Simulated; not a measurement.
A sound run on CoPdO2 (R-3m), volume scaled by 0.86, no spin polarisation (DFT, r2SCAN, PAW with the program's default frozen-core files, scalar-relativistic):

```yaml
crystal:
  lattice:
    - [1.3614920628, 0.786057809, 5.6656533454]
    - [-1.3614920628, 0.786057809, 5.6656533454]
    - [0.0, -1.5721156179, 5.6656533454]
  atoms:
    - { symbol: Co, position: [0.5, 0.5, 0.5] }
    - { symbol: Pd, position: [0.0, 0.0, 0.0] }
    - { symbol: O, position: [0.887524, 0.887524, 0.887524] }
    - { symbol: O, position: [0.112476, 0.112476, 0.112476] }
kpoints:
  mp_grid: { grid: [12, 12, 12] }
scf:
  occupations: { method: fermi_dirac, width: 0.08 }
  lower_state_search: "off"
hamiltonian:
  xc: r2scan
  pseudopotentials: { kind: paw }
output:
  forces: true
  stress: true
  eigenvalues: true
  write_density: true
  write_potential: true
  elf: true
  volumetric_format: npy
```

It converged in 10 iterations. The run has no spin polarisation. Pressure 37.88 GPa.

A copy of this input with one fault was run (output keys and an iteration cap apart), and the program printed:

```
Error: YAML parse error: error: line 15 column 3: unknown field `lower_state_searc`, expected one of max_iter, algorithm, n_extra_bands, self_checks, convergence, lower_state_search, omitted_lower_state_checks, lower_solution_reach, mixing, occupations, eigensolver, initial_density, exx
  --> <input>:15:3
   |
13 | scf:
14 |   occupations: { method: fermi_dirac, width: 0.08 }
15 |   lower_state_searc: "off"
   |   ^ unknown field `lower_state_searc`, expected one of max_iter, algorithm, n_extra_bands, self_checks, convergence, lower_state_search, omitted_lower_state_checks, lower_solution_reach, mixing, occupations, eigensolver, initial_density, exx
16 |   max_iter: 60
17 | hamiltonian:
   |
```

Question: What kind of fault is it?

Answer: It is a misspelt key:
```diff
-  lower_state_search: "off"
+  lower_state_searc: "off"
+  max_iter: 60
```
